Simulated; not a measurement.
**AlGaP₂: Al vacancy**

Level of theory: DFT PBE, scalar-relativistic, plane waves, PAW. Settings: 420 eV cutoff, 3×3×3 k-mesh, Gaussian smearing of 0.01 eV, collinear spin.

Host crystal, relaxed:

```
Al Ga P
1.0
     3.89608    0.00000    0.00000
     0.00000    3.89608    0.00000
     0.00000    0.00000    5.50200
Al Ga P
1 1 2
Direct
  0.50000 0.50000 0.50000
  0.00000 0.00000 0.00000
  0.00000 0.50000 0.25116
  0.50000 0.00000 0.74884
```

Supercell of 32 atoms, rows in host cell vectors: 0 2 1; 0 -2 1; 2 0 -1. Atoms relax at the host's cell, keeping the symmetry that the supercell leaves at the site. The cell is small, so energies carry finite-size errors of tenths of an eV. The host's Kohn–Sham gap is 1.63 eV. Atoms are taken from and returned to the elements' standard states. Charged cells are corrected for image charges with the computed static dielectric tensor (mean 11.6) and aligned with the host's potential at far atoms (alignment terms reach 0.62 eV; the program doubts the alignment in some charges, where it is up to 0.62 eV). No band-filling term is added, and the Fermi level counts from the host's valence band top.

Starting moments were lost in some runs.

Defect: Al vacancy at (0.500, 0.500, 0.500) of the host cell.

(1) What is the formation energy of the neutral defect?

(2) Does the neutral defect carry a moment, and how do its surroundings relax?

(3) Charges 0, -1, -2 were computed. Which is stable where in the gap?

## Answers

(1) 4.96 eV.

(2) It changes the cell's moment by 1.89 μB (a fraction, from partly filled bands). The nearest neighbours before are 4 P at 2.38 Å; after relaxation the atoms near the site are 4 P at 2.31 Å; the largest move is 0.07 Å.

(3) Among the charges computed the stable one is 0 at the valence band top, changing to -1 at 0.32 eV, changing to -2 at 0.70 eV. In charge 0, -1, -2 the cell has partly filled bands: a level of the defect may be part filled, the carrier may sit in the host's bands, or levels may cross between the k points, so transitions that involve it are doubtful. Without the alignment that the program doubts, the level (0/-1) would lie at -0.02 eV, outside the gap, so these runs don't decide whether the defect changes charge there. Levels between neighbouring charges: (0/-1) 0.32 eV, (-1/-2) 0.70 eV.

Time and hardware: 7 of the runs behind this needed 1.9 s to 5.8 min of wall time each (median 28 s), on 1 to 4 threads of Arm Neoverse V1 (where recorded). For example: PBE single point (32 atoms), 26 s on 4 threads; PBE relaxation (3 runs, 31 atoms), 3 to 5.8 min each on 4 threads. Launch command of the longest: `dft run input.yaml --threads 4 --pin off --max-ram 8192MiB --backend cpu --events-out ev --progress --plain --runs-dir out`. Each time covers all that its run computed. Some machines were shared, so the times are rough. The program was a development build.
